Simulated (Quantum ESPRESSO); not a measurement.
## LaIn under changes of volume

One of the cells (30.910 Å³/atom); the others are scaled copies at fixed shape and fractional positions:

```
La In
1.0
     3.95408    0.00000    0.00000
     0.00000    3.95408    0.00000
     0.00000    0.00000    3.95408
La In
1 1
Direct
  0.50000 0.50000 0.50000
  0.00000 0.00000 0.00000
```

The cell comes from a database or a generator and needn't be the stable form of this composition.

| Quantity | Value |
| --- | --- |
| Program | Quantum ESPRESSO 7.5 |
| Functional | PBE |
| Potentials or basis | SSSP 1.3 efficiency PBE |
| Cutoff | 748 eV |
| Density cutoff | 5987 eV |
| k mesh | 7 × 7 × 7 |
| Occupations | fermi-dirac, width 0.05 eV |
| Spin | no spin polarisation |

```csv
volume (Å³/atom),energy over the lowest point (meV/atom),pressure (GPa)
29.056,24.14,3.9
29.674,11.56,2.6
30.292,3.66,1.4
30.910,0.00,0.4
31.529,0.17,-0.6
32.147,?,?
32.765,10.63,-2.2
```

Problem. What does the run at 32.147 Å³/atom give?

Solution. Energy over the lowest point 3.83 meV/atom; pressure -1.4 GPa.

Worked out: A Birch-Murnaghan fit of order 3 (a polynomial in V^(-2/3)) to the other rows has its minimum at 31.19 Å³/atom with B0 = V·E''(V) = 48 GPa and B' = 4.0. It gives 3.83 meV/atom at 32.147 Å³/atom, against the run's 3.83, and -dE/dV = -1.4 GPa, against -1.4.

Energies are extrapolated to zero smearing.

Timing: 7 timed runs behind this (PBE single point; inputs of 2 atoms) took 67 s to 1.7 min of wall time each (median 78 s), on one thread of Arm Neoverse V1. Launch command: `OMP_NUM_THREADS=1 pw.x -in pw.in > pw.out`. The hosts were shared with other jobs, which can slow a run.
